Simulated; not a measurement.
Computed with an electronic-structure code, DFT PBE, scalar-relativistic, plane waves, PAW. All cells share a 420 eV cutoff and Γ-centred k meshes spaced at most about 0.3 Å⁻¹ (about 0.25 or finer for metals, 2π included). No spin polarisation.

All energies are static (0 K, no zero-point motion).

Two forms of Hf2S were relaxed alike.

A.

```xyz
3
Lattice="3.2197 0.0000 0.0000 -1.6098 2.7883 0.0000 0.0000 0.0000 6.6869" Properties=species:S:1:pos:R:3 pbc="T T T"
Hf    1.6098    0.9294    4.8943
Hf    1.6098    0.9294    1.7926
S     0.0000    0.0000    0.0000
```

B.

```xyz
6
Lattice="-3.0774 3.0774 2.8682 3.0774 -3.0774 2.8682 3.0774 3.0774 -2.8682" Properties=species:S:1:pos:R:3 pbc="T T T"
Hf    4.0870    1.0096    0.0000
Hf    2.0678    1.0096    2.8682
Hf    1.0096    2.0678    0.0000
Hf   -1.0096    2.0678    2.8682
S     0.0000    0.0000    4.3023
S     0.0000    0.0000    1.4341
```

**Question.** Which is lower in energy, and by how much?

**Answer.** B is lower, by 213 meV/atom. A has space group P-6m2 (No. 187), 20.0 Å³/atom and no gap on its mesh; B has space group I4/mcm (No. 140), 18.1 Å³/atom and no gap. Counting S atoms around Hf (those within 1.25 times the shortest such distance or 1.15 times the sum of covalent radii), A has Hf 3 and B has Hf 4. The denser one is the lower, and pressure would at first widen the difference. In A, Hf is surrounded by 3 S at 2.58 Å, 7 Hf at 3.10–3.22 Å and 1 Hf at 3.59 Å; S has 6 Hf at 2.58 Å and 6 S at 3.22 Å. In B, Hf is surrounded by 4 S at 2.71 Å, 1 Hf at 2.86 Å, 6 Hf at 3.24–3.25 Å and 4 Hf at 3.51 Å; S is surrounded by 8 Hf at 2.71 Å and 2 S at 2.87 Å. Both come from invented guesses. The lowest form computed isn't among them: it has space group P6_3/mmc (No. 194), 19.6 Å³/atom, is reached from a Materials Project cell and lies 157 meV/atom below the best shown.

Spin–orbit coupling, which can matter for Hf, is left out. Cells relaxed within their symmetry can be saddle points. Some types were kept out of the candidates beforehand, so the set may lack a known form.
